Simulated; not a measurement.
PbHfO3 (Pm-3m) from a database structure, relaxed with r2SCAN, was run in a plane-wave code under altered settings. All numbers are computed, without spin polarisation but where a row says otherwise.

```yaml
crystal:
  lattice:
    - [4.13199, 0.00000, 0.00000]
    - [0.00000, 4.13199, 0.00000]
    - [0.00000, 0.00000, 4.13199]
  atoms:
    - { symbol: Hf, position: [0.50000, 0.50000, 0.50000] }
    - { symbol: Pb, position: [0.00000, 0.00000, 0.00000] }
    - { symbol: O, position: [0.00000, 0.50000, 0.50000] }
    - { symbol: O, position: [0.50000, 0.00000, 0.50000] }
    - { symbol: O, position: [0.50000, 0.50000, 0.00000] }
```

The base run's other keys:
```yaml
kpoints:
  mp_grid: { grid: [4, 4, 4] }
hamiltonian:
  xc: r2scan
scf:
  occupations: { method: fixed }
  n_extra_bands: 5
```

It takes 8 iterations with 1791 plane waves at 500 eV and 10 k points, and leaves a mean stress of +0.05 GPa. The gap over this mesh is 2.912 eV. It ran on 4 threads of Intel(R) Xeon(R) Processor @ 2.50GHz (Skylake/Cascade Lake), with other jobs on the host.

Outcomes, with energy and stress as changes against the base:
```tsv
setting	outcome	ΔF (meV/atom)	Δ mean stress (GPa)	gap on the mesh (eV)	iterations	wall time
basis.xc_grid: 1	converged	+0.3	+0.02	2.909	8	4.8 s
scf.occupations: methfessel_paxton 0.05	converged	0.0	0.00	2.912	8	5.8 s
basis.ecutwfc: 200	converged, warned	+5958	+3.00	2.758	8	3.2 s
kpoints.mp_grid.shift: [0, 0, 0.5]	converged, warned	-1.7	-0.04	3.289	8	6.5 s
scf.occupations: gaussian 0.05	converged	0.0	0.00	2.912	8	6.4 s
basis.ecutwfc: 900	converged	-3.4	-0.01	2.912	8	12 s
scf.occupations: fermi_dirac 0.001	converged	0.0	0.00	2.912	8	6.7 s
scf.n_extra_bands: 1	converged	0.0	0.00	2.912	8	6.4 s
scf.mixing.ndim: 2	converged	0.0	0.00	2.912	13	8.9 s
scf.n_extra_bands: 24	converged	0.0	0.00	2.912	8	7.8 s
basis.ecutrho_ratio: 8	converged	0.0	0.00	2.912	8	8.8 s
magnetization.initial_magnetization: 0.5	refused	–	–	–	–	0.55 s
```
A dash marks a value that wasn't obtained or can't be compared. Stress is positive in compression. Its mean hides that meshes of lower symmetry stress the axes unequally. The base took 5.9 s.

- basis.ecutwfc: 200. 461 plane waves in place of 1791. The free energy moves by +5958 meV an atom, the mean stress by +3.00 GPa and the gap on the mesh by -0.154 eV (to 2.758). The basis is too small: these are errors of the cutoff. Warned: cutoff below recommended.
- kpoints.mp_grid.shift: [0, 0, 0.5]. The free energy moves by -1.7 meV an atom, the mean stress by -0.04 GPa and the gap on the mesh by +0.377 eV (to 3.289). The mesh breaks the crystal's symmetry, so the stress, and any force that symmetry no longer fixes, lose it too. The gap changes mostly because other points are sampled; a mesh that misses a band edge overestimates it. Warned: symmetry narrowed by mesh.
- basis.ecutwfc: 900. 4385 plane waves in place of 1791. The free energy moves by -3.4 meV an atom, the mean stress by -0.01 GPa and the gap on the mesh by 0.000 eV (to 2.912). The base cutoff was converged to that degree.
- magnetization.initial_magnetization: 0.5. It is rejected at once. Error: inconsistent input (scf.occupations.method, magnetization): a σ = 0 step fill (method: fixed, or a smearing width below the step floor) with no hard lock on the total moment puts the same N_el/2 bands in each spin channel, which gives a total moment of zero, but the starting moments sum to +0.5000 μB […]

Within 1 meV an atom, 0.1 GPa and 0.005 eV of the base stay: basis.xc_grid: 1; scf.occupations: methfessel_paxton 0.05; scf.occupations: gaussian 0.05; scf.occupations: fermi_dirac 0.001; scf.n_extra_bands: 1; scf.mixing.ndim: 2; scf.n_extra_bands: 24; basis.ecutrho_ratio: 8.

Spin-orbit coupling is left out; in compounds of Pb, Bi, Tl or Hg it can lower a gap by up to about 1 eV, split its edges or invert the bands.
